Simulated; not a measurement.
# How far is PAW off for Cs?

```xyz
1
Lattice="3.0190 -4.3381 0.0000 3.0190 4.3381 0.0000 -2.5749 0.0000 4.4139" Properties=species:S:1:pos:R:3 pbc="T T T"
Cs   -1.2875    0.0000    2.2069
```

Structure from Materials Project entry mp-1096915 (possibly hypothetical), not relaxed further.

No spin–orbit coupling, which matters for the heavy atoms here.

Methods: DFT, r2SCAN, PAW with the program's default frozen-core files, scalar-relativistic; DFT, r2SCAN, all-electron PAW with datasets made for the crystal, scalar-relativistic; DFT, r2SCAN, all-electron LAPW, scalar-relativistic.

For PAW: a Γ-centred 9×9×9 k mesh, Fermi–Dirac smearing of 0.08 eV, cutoff 500 eV, no spin polarisation; the PAW files were made with PBE, and the program remakes their frozen cores for this functional. The crystal-made all-electron datasets (AE datasets) take a cutoff of 300 eV at this cell. LAPW targets a basis error of 1 meV/atom. The runs share mesh, smearing and spin set-up. Plane-wave (PAW) pressures include the program's estimate of the Pulay term.

Stress and pressure are positive in compression.

Levels count from the Fermi level.

```
                       quantity      PAW  AE datasets     LAPW
                 pressure (GPa)     0.13         0.13     0.14
                stress xz (GPa)    -0.13        -0.13    -0.13
 highest filled level at Γ (eV)   -1.775       -1.775   -1.776
   lowest empty level at Γ (eV)    2.537        2.537    2.539
highest filled level at L2 (eV)  -11.186      -11.183  -11.181
  lowest empty level at L2 (eV)    0.171        0.171    0.170
 highest filled level at A (eV)  -11.185      -11.182  -11.179
   lowest empty level at A (eV)    0.081        0.081    0.081
```

PAW's pressure differs from the LAPW value by about 0.01 GPa or less.

Run times: 3 timed runs behind this needed 15 s to 2.5 min of wall time each, on one thread (processor not recorded). The program was a development build.
